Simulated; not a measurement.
# CdO (Monteponite) (Fm-3m): further runs

Aim: see how the results for CdO (Monteponite) move with the level of theory and the settings. Levels: r2SCAN0, r2SCANh, r2SCAN50, HF, B3LYP. Tasks: band structure.

All numbers are computed with an electronic-structure code; they aren't measurements. Logs are shortened: lines on timing, memory, paths and dates and some standing lists are left out, and cuts for length are marked.

## 1. The crystal as given

The structure is cubic, space group Fm-3m (No. 225). The conventional cell has a = 4.699 Å, b = 4.699 Å, c = 4.699 Å, α = 90.00°, β = 90.00°, γ = 90.00°. Cd (site symmetry m-3m) is surrounded by 6 O at 2.35 Å. O (site symmetry m-3m) is surrounded by 6 Cd at 2.35 Å.

## 2. Band structure, r2SCAN0

File input.yaml:

```yaml
crystal:
  lattice:
    - [0.0, 2.3495, 2.3495]
    - [2.3495, 0.0, 2.3495]
    - [2.3495, 2.3495, 0.0]
  atoms:
    - { symbol: Cd, position: [0.0, 0.0, 0.0] }
    - { symbol: O, position: [0.5, 0.5, 0.5] }
hamiltonian:
  xc: r2scan0
  pseudopotentials: { kind: paw }
kpoints:
  mp_grid: { grid: [5, 5, 5] }
  band_path:
    path:
      - [[0.0, 0.0, 0.0], [0.5, 0.0, 0.5], [0.5, 0.25, 0.75], [0.375, 0.375, 0.75], [0.0, 0.0, 0.0], [0.5, 0.5, 0.5], [0.625, 0.25, 0.625], [0.5, 0.25, 0.75], [0.5, 0.5, 0.5], [0.375, 0.375, 0.75]]
      - [[0.625, 0.25, 0.625], [0.5, 0.0, 0.5]]
    npoints: 4
scf:
  occupations: { method: fermi_dirac, width: 0.05 }
  n_extra_bands: 6
output:
  forces: true
  stress: true
  eigenvalues: true
  fatbands: false
  write_density: true
  write_potential: true
  elf: true
  volumetric_format: npy
```

Potentials or basis: built-in PAW.

Launch:

```bash
dft run input.yaml --threads 2 --pin off --max-ram 5632MiB --backend cpu --events-out ev --progress --plain --runs-dir out
```

Log:

```text
Warning: output.stress: scf.convergence.dr2_threshold = 1e-7 eV (the SCF's general default) is looser than the 2e-10 eV advised for a printed stress (1e-10 eV for each atom of the cell: 2). What an SCF threshold leaves in a stress goes as its square root, and in the free energy as the threshold itself, and one threshold admits the most on a small cell: of the crystals measured, under no hybrid functional and no lock of the moments, on runs that ended without the residual-converged pass, on stresses that held no estimate of that error, the worst erred by over 100 MPa in a component at 1e-7 eV an atom and by under 5 at 1e-10. Set scf.convergence.dr2_threshold to 2e-10 eV or tighter. The threshold is an SCF's pass mark: one that does not reach it within its budget of iterations ends unconverged, or closes short of it on a stop that the run arms, and scf.convergence.dr2_threshold's page says what that costs each kind of run
Warning: output.stress: scf.exx.energy_threshold = 1e-6 eV is looser than the 2e-8 eV advised for a stress under a hybrid functional (1e-8 eV for each atom of the cell: 2). Every SCF of the exchange loop can meet its threshold on dr2 while the loop round them stops early: no threshold on dr2 bounds what that leaves in the stress. Set scf.exx.energy_threshold to 2e-8 eV or tighter. The threshold is the loop's pass mark: a loop that does not reach it within its budget of cycles ends unconverged, and scf.exx.energy_threshold's page has the law
Warning: RAYON_NUM_THREADS=2 ignored (pool sized by the plan → 2); use --threads N
scf.n_extra_bands = 6 over 13 filled bands (N_el = 26.0): the run solves 19 bands
Engine: dft, x86_64-unknown-linux-gnu
Pseudopotentials: kind: paw
Pseudopotential: Cd, paw, valence charge 20, recommended cutoff 500 eV (meta_gga), Cd.paw
Pseudopotential: O, paw, valence charge 6, recommended cutoff 500 eV (meta_gga), O.paw
Functional definition: r2SCAN0
  parameter a = 0.25
  parameter k0 = 0.174
  parameter k1 = 0.065
  parameter a1 = 4.9479
  exchange = (1 - a)*r2scan_x(k0 = k0, k1 = k1, a1 = a1) + a*exact_x
  correlation = r2scan_c
Crystal: 2 atoms, lattice volume = 25.939 Å³
Basis set: ecut = 500 eV, 645 PW (Γ), exchange–correlation on 100×100×100 points (64 copies of the dense FFT grid, shifted against one another)
Bands: 19, of which v1, the nominal top of the filled ones, is band 13 counted from 1 (12 counted from 0)
Symmetry: 48 space group operations
Space group: Fm-3m (ITA 225), of the structure as read, at distance tolerance 3.0e-5 Å
k-points: 10 of 125
Non-local potential: Cd, projectors of the file, l = 0: 3, l = 1: 2, l = 2: 2, l = 3: 1
Non-local potential: O, projectors of the file, l = 0: 2, l = 1: 2, l = 2: 1
PAW form: soft (Blöchl's): semilocal exchange-correlation on the pseudo side does not see the compensation charge
PAW frozen core: Cd, regenerated for the run's functional, and the local potential with it (the file was generated under x = pbe(κ = 0.804, μ = 0.2195149727645171), c = pbe(β = 0.06672455060314922))
PAW frozen core: O, regenerated for the run's functional, and the local potential with it (the file was generated under x = pbe(κ = 0.804, μ = 0.2195149727645171), c = pbe(β = 0.06672455060314922))
PAW one-centre angular grid: Cd, 590 points (default); XC on 160 Gauss nodes
PAW one-centre angular grid: O, 302 points (default); XC on 160 Gauss nodes
Initial density: superposition of atomic densities (neutral atoms: chi_scale 0, normalization atom), corrected by the library's trained network
Initial wavefunctions: pseudopotential atomic-orbital guess
Functional: x = r2scan, c = r2scan; τ floored in thin density (d = 2e-4 eV/Å³), warm-up for x = 0.75 r2scan + 0.25 exact, c = r2scan; τ floored in thin density (d = 2e-4 eV/Å³)
SCF iter   1: F=—  HF=-8836.651190 eV  |F-HF|=—  |Δ(HF+E_count)|=         —  Δρ=1.19e-2  dr2=3.37e-2  dr2_τ=5.71e-2  ethr=1.77e-3  ⟨swp⟩=9.8  Hψ=895  notcnv=0
preconditioner: auto → none  [insulator: Δε(μ)=0.312 eV  Ē_g=19.728 eV  σ=0.050 eV  W_gap=0.79  n_scr=14 (ndim 8)  ℏωp=30.9 eV  f_vac=0.001  D(μ)=0.12/eV (n_scr^D=0)]
SCF iter   2: F=—  HF=-8836.670345 eV  |F-HF|=—  |Δ(HF+E_count)|=   1.92e-2  Δρ=8.00e-3  dr2=7.30e-3  dr2_τ=2.50e-3  ethr=1.30e-4  ⟨swp⟩=3.5  Hψ=475  notcnv=0  defer=2
SCF iter   3: F=—  HF=-8836.669462 eV  |F-HF|=—  |Δ(HF+E_count)|=   8.83e-4  Δρ=3.32e-3  dr2=1.78e-3  dr2_τ=2.64e-4  ethr=2.81e-5  ⟨swp⟩=3.2  Hψ=407  notcnv=0  defer=2
SCF iter   4: F=—  HF=-8836.669399 eV  |F-HF|=—  |Δ(HF+E_count)|=   6.25e-5  Δρ=1.30e-3  dr2=2.31e-4  dr2_τ=2.41e-5  ethr=6.84e-6  ⟨swp⟩=2.5  Hψ=332  notcnv=0  defer=1
iter 5 solved again at ethr=5.92e-8 eV; its pass at ethr=8.90e-7 eV (dr2=1.54e-5 eV) is discarded
SCF iter   5: F=—  HF=-8836.669397 eV  |F-HF|=—  |Δ(HF+E_count)|=   2.23e-6  Δρ=3.31e-4  dr2=1.61e-5  dr2_τ=3.64e-6  ethr=5.92e-8  ⟨swp⟩=3.0  Hψ=695  notcnv=0  defer=1
SCF iter   6: F=—  HF=-8836.669397 eV  |F-HF|=—  |Δ(HF+E_count)|=   1.47e-7  Δρ=5.70e-5  dr2=3.87e-7  dr2_τ=7.67e-8  ethr=5.92e-8  ⟨swp⟩=2.9  Hψ=335  notcnv=0  defer=1
SCF iter   7: F=—  HF=-8836.669397 eV  |F-HF|=—  |Δ(HF+E_count)|=   2.71e-7  Δρ=9.86e-6  dr2=2.82e-8  dr2_τ=3.53e-9  ethr=1.49e-9  ⟨swp⟩=3.1  Hψ=412  notcnv=0  defer=1
SCF iter   8: F=—  HF=-8836.669397 eV  |F-HF|=—  |Δ(HF+E_count)|=   1.64e-9  Δρ=8.52e-6  dr2=2.14e-8  dr2_τ=1.06e-9  ethr=1.08e-10  ⟨swp⟩=2.1  Hψ=323  notcnv=0  defer=1
SCF iter   9: F=—  HF=-8836.669397 eV  |F-HF|=—  |Δ(HF+E_count)|=   4.70e-9  Δρ=1.74e-6  dr2=9.42e-10  dr2_τ=5.71e-11  ethr=8.25e-11  ⟨swp⟩=2.8  Hψ=335  notcnv=0  defer=1
SCF iter  10: F=-8836.669397 eV  HF=-8836.669397 eV  |F-HF|=9.09e-12  |Δ(HF+E_count)|=  1.86e-10  Δρ=1.29e-7  dr2=2.02e-12  dr2_τ=6.08e-13  ethr=3.62e-12  ⟨swp⟩=3.1  Hψ=355  notcnv=0  defer=1
SCF 1 converged in 10 iterations: F = -8836.669397 eV  dr2 = 2.02e-12
Initial density: handed on by an earlier stage of this run
Initial wavefunctions: those handed on with the density
Functional: x = 0.75 r2scan + 0.25 exact, c = r2scan; τ floored in thin density (d = 2e-4 eV/Å³)
Frozen-core exchange: fock
iter 1 solved again at ethr=3.92e-5 eV; its pass at ethr=1.00e-1 eV (dr2=1.02e-2 eV) is discarded
SCF iter   1: F=—  HF=-8835.892682 eV  |F-HF|=—  |Δ(HF+E_count)|=         —  Δρ=6.86e-3  dr2=1.17e-2  dr2_τ=8.23e-4  ethr=3.92e-5  ⟨swp⟩=4.0  Hψ=902  notcnv=0
preconditioner: auto → none  [insulator: Δε(μ)=1.833 eV  Ē_g=22.625 eV  σ=0.050 eV  W_gap=1.00  n_scr=14 (ndim 8)  ℏωp=30.9 eV  f_vac=0.004  D(μ)=0.00/eV (n_scr^D=0)]
SCF iter   2: F=—  HF=-8835.890399 eV  |F-HF|=—  |Δ(HF+E_count)|=   2.28e-3  Δρ=4.27e-3  dr2=2.89e-3  dr2_τ=6.07e-4  ethr=3.81e-5  ⟨swp⟩=3.0  Hψ=387  notcnv=0
SCF iter   3: F=—  HF=-8835.890105 eV  |F-HF|=—  |Δ(HF+E_count)|=   2.94e-4  Δρ=1.43e-3  dr2=1.82e-3  dr2_τ=7.40e-5  ethr=6.72e-6  ⟨swp⟩=3.0  Hψ=388  notcnv=0
SCF iter   4: F=—  HF=-8835.889989 eV  |F-HF|=—  |Δ(HF+E_count)|=   1.16e-4  Δρ=2.57e-4  dr2=1.27e-3  dr2_τ=1.65e-6  ethr=1.70e-6  ⟨swp⟩=2.8  Hψ=343  notcnv=0
SCF iter   5: F=—  HF=-8835.898333 eV  |F-HF|=—  |Δ(HF+E_count)|=   8.34e-3  Δρ=1.16e-3  dr2=4.34e-4  dr2_τ=1.48e-5  ethr=3.30e-8  ⟨swp⟩=4.3  Hψ=635  notcnv=0
SCF iter   6: F=—  HF=-8835.898227 eV  |F-HF|=—  |Δ(HF+E_count)|=   1.06e-4  Δρ=1.01e-4  dr2=3.59e-5  dr2_τ=2.43e-7  ethr=3.30e-8  ⟨swp⟩=4.0  Hψ=519  notcnv=0
SCF iter   7: F=—  HF=-8835.898420 eV  |F-HF|=—  |Δ(HF+E_count)|=   1.93e-4  Δρ=2.57e-4  dr2=1.99e-5  dr2_τ=9.42e-7  ethr=3.38e-9  ⟨swp⟩=4.0  Hψ=605  notcnv=0
SCF iter   8: F=-8835.898414 eV  HF=-8835.898414 eV  |F-HF|=4.91e-11  |Δ(HF+E_count)|=   5.85e-6  Δρ=3.15e-6  dr2=7.56e-9  dr2_τ=7.59e-10  ethr=3.38e-9  ⟨swp⟩=4.0  Hψ=479  notcnv=0
SCF 2 converged in 8 iterations: F = -8835.898414 eV  dr2 = 7.56e-9
hybrid outer 1: dexx = +9.856e-3 eV, tail = 1.68e-5 eV
Frozen-core exchange: fock
SCF iter   1: F=—  HF=-8835.898347 eV  |F-HF|=—  |Δ(HF+E_count)|=         —  Δρ=1.10e-4  dr2=5.59e-6  dr2_τ=4.69e-7  ethr=3.23e-7  ⟨swp⟩=3.5  Hψ=438  notcnv=0
preconditioner: auto → none  [insulator: Δε(μ)=2.131 eV  Ē_g=22.598 eV  σ=0.050 eV  W_gap=1.00  n_scr=14 (ndim 8)  ℏωp=30.9 eV  f_vac=0.009  D(μ)=0.00/eV (n_scr^D=0)]
SCF iter   2: F=—  HF=-8835.898347 eV  |F-HF|=—  |Δ(HF+E_count)|=   2.23e-7  Δρ=1.58e-5  dr2=4.37e-6  dr2_τ=7.24e-9  ethr=5.15e-9  ⟨swp⟩=4.0  Hψ=462  notcnv=0
SCF iter   3: F=—  HF=-8835.898470 eV  |F-HF|=—  |Δ(HF+E_count)|=   1.23e-4  Δρ=6.34e-5  dr2=6.39e-7  dr2_τ=4.84e-8  ethr=8.24e-11  ⟨swp⟩=4.2  Hψ=607  notcnv=0
SCF iter   4: F=—  HF=-8835.898470 eV  |F-HF|=—  |Δ(HF+E_count)|=   2.63e-7  Δρ=5.48e-6  dr2=1.44e-8  dr2_τ=3.93e-10  ethr=8.24e-11  ⟨swp⟩=4.0  Hψ=540  notcnv=0
SCF iter   5: F=-8835.898470 eV  HF=-8835.898470 eV  |F-HF|=9.64e-11  |Δ(HF+E_count)|=   1.23e-9  Δρ=1.00e-6  dr2=1.10e-8  dr2_τ=2.41e-11  ethr=1.28e-11  ⟨swp⟩=3.0  Hψ=382  notcnv=0
SCF 3 converged in 5 iterations: F = -8835.898470 eV  dr2 = 1.10e-8
  Residual-converged pass: ⟨swp⟩=2.0  Hψ=289  notcnv=0  max |occ|·‖R‖ = 2.0e-6 eV (tolerance 2.4e-6 eV)  dr2=1.10e-8  dr2_τ=2.26e-11  dr2_onsite=1.84e-11  max |Δocc| = 3.5e-20
hybrid outer 2: dexx = +1.965e-7 eV, tail = 3.33e-8 eV, Δε = 2.10e-3 eV (about 1.15e-4 eV left of the loop's levels)
NSCF: frozen V_eff on 42 k-points
hybrid SCF converged: 2 outer / 13 inner (+10 warm-up), last move |dexx| = 1.97e-7 eV, tail = 3.33e-8 eV
Stability not checked: this state was not tested for a lower state beside it, because the functional holds exact exchange (a hybrid, or Hartree-Fock), whose exchange loop this test does not read (fock_operator; see scf.lower_state_search)
Free energy (F): -8835.898470 eV
Frozen-core exchange: fock
Harris-Foulkes:  -8835.898470 eV  (|F-HF|=9.64e-11)
Internal energy: -8835.898470 eV  (E = F + TS)
E sigma→0 (E₀):  -8835.898470 eV
Fermi energy:    12.053606 eV
--- Per-component energies (eV) ---
  E_band       = -451.477441
  E_kinetic    = 683.555574
  E_local      = -3041.568237  (includes V_loc(G=0)·N_el)
  E_nonlocal   = 83.632952
  E_hartree    = 1412.936334
  E_xc         = -186.937835
  E_vxc        = -267.083508  (∫ρ·V_xc dr)
  E_exx        = -118.760876  (= α·E_x^exact, valence–valence)
  E_paw        = -4204.133853  (= ΣΔE_a)
  E_vpaw       = -514.451959  (= ΣTr[D̂ρ^β])
  E_aug_tail   = 0.001068  (compensation charges beyond the density's cutoff)
  E_vtau       = 16.085131  (kinetic-family band-sum trace: ∫τ·v_τ [+ j·A + Jᵃ·Aᵃ] dr)
  E_ewald      = -3463.600073
  E_core_change = -1.023524  (= ΣΔE_core)
  E_smearing   = -0.000000  (= −TS)
  E_closure    = -0.000001  (closes the sum)
  Σ components = -8835.898470   (vs F -8835.898470, Δ=1.82e-12)
--- Forces (eV/Å), atoms counted from 1 ---
  atom   1  Cd    -0.00000000     0.00000000     0.00000000
  atom   2  O      0.00000000     0.00000000     0.00000000
  max |Σ_I F_I| component: 7.23e-31 eV/Å
--- Stress (GPa, compression-positive) ---
       -2.501589       0.000000       0.000000
        0.000000      -2.501589      -0.000000
        0.000000       0.000000      -2.501589
  P = ⅓ Tr σ = -2.5016 GPa (-25.016 kbar)
--- Band table (eV; the first three rows and the last of 10) ---
  k-point 0: bands = ["-95.9905", "-55.1148", "-55.1148", "-55.1148", "-8.5175", "3.3193", "3.3193", "3.3193", "3.5859", "3.5859", "9.6473", "9.6473", "9.6473", "13.0350", "28.3133", "31.1305", "31.1305", "31.1305", "33.0505"]
  k-point 1: bands = ["-95.9901", "-55.1213", "-55.1158", "-55.1158", "-8.2602", "3.1482", "3.1928", "3.1928", "3.5459", "3.5459", "7.9135", "10.1444", "10.1444", "15.4360", "25.2735", "28.9660", "28.9660", "30.5641", "33.4305"]
  k-point 2: bands = ["-95.9895", "-55.1318", "-55.1174", "-55.1174", "-7.8062", "2.6111", "2.7472", "2.7472", "3.8126", "3.8126", "6.9514", "10.9051", "10.9051", "17.7939", "22.0672", "26.4536", "26.4536", "31.5865", "35.6057"]
  k-point 9: bands = ["-95.9891", "-55.1289", "-55.1248", "-55.1208", "-7.7916", "3.0603", "3.1040", "3.2483", "3.9089", "4.0313", "7.4819", "8.2912", "9.6683", "19.9450", "22.2165", "23.2947", "26.1612", "31.5897", "34.1436"]
```

Wall time 52 s (2 threads of AMD EPYC 9R14 (Zen 4), shared host); peak memory 0.83 GiB.

Results:

| Quantity | Value |
| --- | --- |
| Free energy | -8835.8985 eV |
| Pressure | -2.5 GPa |
| Band gap on the k mesh | 2.13 eV, indirect (least direct gap 3.39 eV) |
| Band gap along the path | 2.00 eV, indirect (least direct gap 3.39 eV) |

Levels at the corners of the path, in eV from the valence-band top:
```csv
point,band 10,band 11,band 12,band 13,band 14,band 15,band 16,band 17
Γ,-7.45,-1.39,-1.39,-1.39,2.00,17.28,20.09,20.09
X,-6.72,-4.59,-2.46,-2.46,6.89,11.71,13.87,16.90
W,-6.84,-3.23,-3.23,-1.92,9.14,11.95,11.95,13.98
K,-7.01,-3.67,-3.05,-1.37,8.51,11.55,11.72,16.41
Γ,-7.45,-1.39,-1.39,-1.39,2.00,17.28,20.09,20.09
L,-7.17,-4.15,0.00,0.00,7.06,10.63,15.05,15.05
U,-7.01,-3.67,-3.05,-1.37,8.51,11.55,11.72,16.41
W,-6.84,-3.23,-3.23,-1.92,9.14,11.95,11.95,13.98
L,-7.17,-4.15,0.00,0.00,7.06,10.63,15.05,15.05
K,-7.01,-3.67,-3.05,-1.37,8.51,11.55,11.72,16.41
U,-7.01,-3.67,-3.05,-1.37,8.51,11.55,11.72,16.41
X,-6.72,-4.59,-2.46,-2.46,6.89,11.71,13.87,16.90
```

Caveat: the k mesh is coarse (spacing up to 0.46 Å⁻¹), so the values aren't converged, least of all with exact exchange; the k mesh misses the band edges, so the gap on the mesh is wider than the one along the path; the PAW data sets come from PBE, with cores solved anew for the run's functional, which leaves a small shift of forces and pressure; the thresholds are loose for stress.

## 3. Band structure, r2SCANh

Changes to input.yaml since step 2:

```diff
@@ -9,3 +9,3 @@
 hamiltonian:
-  xc: r2scan0
+  xc: r2scanh
   pseudopotentials: { kind: paw }
@@ -26,5 +26 @@
   fatbands: false
-  write_density: true
-  write_potential: true
-  elf: true
-  volumetric_format: npy
```

Potentials or basis: built-in PAW.

Launch:

```bash
dft run input.yaml --threads 2 --pin off --max-ram 5632MiB --backend cpu --events-out ev --progress --plain --runs-dir out
```

Run time: 53 s. Hardware: 2 threads of AMD EPYC 9R14 (Zen 4), shared host; peak memory 0.83 GiB.

It converged, with:

```
Free energy             : -8836.3480 eV
Pressure                : -0.7 GPa
Band gap on the k mesh  : 0.96 eV, indirect (least direct gap 2.21 eV)
Band gap along the path : 0.83 eV, indirect (least direct gap 2.21 eV)
```

Levels at the corners of the path, in eV from the valence-band top:
| point | band 11 | band 12 | band 13 | band 14 | band 15 | band 16 |
| --- | --- | --- | --- | --- | --- | --- |
| Γ | -1.38 | -1.38 | -1.38 | 0.83 | 16.02 | 18.72 |
| X | -4.42 | -2.39 | -2.39 | 5.51 | 10.25 | 12.63 |
| W | -3.10 | -3.10 | -1.87 | 7.68 | 10.56 | 10.56 |
| K | -3.52 | -2.94 | -1.31 | 7.09 | 10.20 | 10.30 |
| Γ | -1.38 | -1.38 | -1.38 | 0.83 | 16.02 | 18.72 |
| L | -3.97 | 0.00 | 0.00 | 5.85 | 9.08 | 13.67 |
| U | -3.52 | -2.94 | -1.31 | 7.09 | 10.20 | 10.30 |
| W | -3.10 | -3.10 | -1.87 | 7.68 | 10.56 | 10.56 |
| L | -3.97 | 0.00 | 0.00 | 5.85 | 9.08 | 13.67 |
| K | -3.52 | -2.94 | -1.31 | 7.09 | 10.20 | 10.30 |
| U | -3.52 | -2.94 | -1.31 | 7.09 | 10.20 | 10.30 |
| X | -4.42 | -2.39 | -2.39 | 5.51 | 10.25 | 12.63 |

Caveat: the k mesh is coarse (spacing up to 0.46 Å⁻¹), so the values aren't converged, least of all with exact exchange; the k mesh misses the band edges, so the gap on the mesh is wider than the one along the path; the PAW data sets come from PBE, with cores solved anew for the run's functional, which leaves a small shift of forces and pressure; the thresholds are loose for stress.

## 4. Band structure, r2SCAN50

Changes to input.yaml since step 3:

```diff
@@ -9,3 +9,3 @@
 hamiltonian:
-  xc: r2scanh
+  xc: r2scan50
   pseudopotentials: { kind: paw }
@@ -26 +26,5 @@
   fatbands: false
+  write_density: true
+  write_potential: true
+  elf: true
+  volumetric_format: npy
```

Launch:

```bash
dft run input.yaml --threads 2 --pin off --max-ram 5632MiB --backend cpu --events-out ev --progress --plain --runs-dir out
```

Run time: 57 s. Hardware: 2 threads of AMD EPYC 9R14 (Zen 4), shared host; peak memory 0.83 GiB.

The run converged. Its results:

```
Free energy             : -8835.2274 eV
Pressure                : -5.2 GPa
Band gap on the k mesh  : 4.21 eV, indirect (least direct gap 5.49 eV)
Band gap along the path : 4.08 eV, indirect (least direct gap 5.49 eV)
```

Levels at the corners of the path, in eV from the valence-band top:
```csv
point,band 10,band 11,band 12,band 13,band 14,band 15,band 16,band 17
Γ,-8.27,-1.41,-1.41,-1.41,4.08,19.42,22.42,22.42
X,-7.49,-4.83,-2.58,-2.58,9.26,14.16,15.98,19.52
W,-7.62,-3.42,-3.42,-1.99,11.63,14.29,14.29,16.39
K,-7.79,-3.89,-3.20,-1.45,10.94,13.84,14.11,18.97
Γ,-8.27,-1.41,-1.41,-1.41,4.08,19.42,22.42,22.42
L,-7.94,-4.42,0.00,0.00,9.14,13.25,17.40,17.40
U,-7.79,-3.89,-3.20,-1.45,10.94,13.84,14.11,18.97
W,-7.62,-3.42,-3.42,-1.99,11.63,14.29,14.29,16.39
L,-7.94,-4.42,0.00,0.00,9.14,13.25,17.40,17.40
K,-7.79,-3.89,-3.20,-1.45,10.94,13.84,14.11,18.97
U,-7.79,-3.89,-3.20,-1.45,10.94,13.84,14.11,18.97
X,-7.49,-4.83,-2.58,-2.58,9.26,14.16,15.98,19.52
```

Caveat: the k mesh is coarse (spacing up to 0.46 Å⁻¹), so the values aren't converged, least of all with exact exchange; the k mesh misses the band edges, so the gap on the mesh is wider than the one along the path; the pressure holds a Pulay correction of +0.5 GPa for the finite cutoff; the PAW data sets come from PBE, with cores solved anew for the run's functional, which leaves a small shift of forces and pressure; the thresholds are loose for stress.

(Part 1 of 2 ends here.)
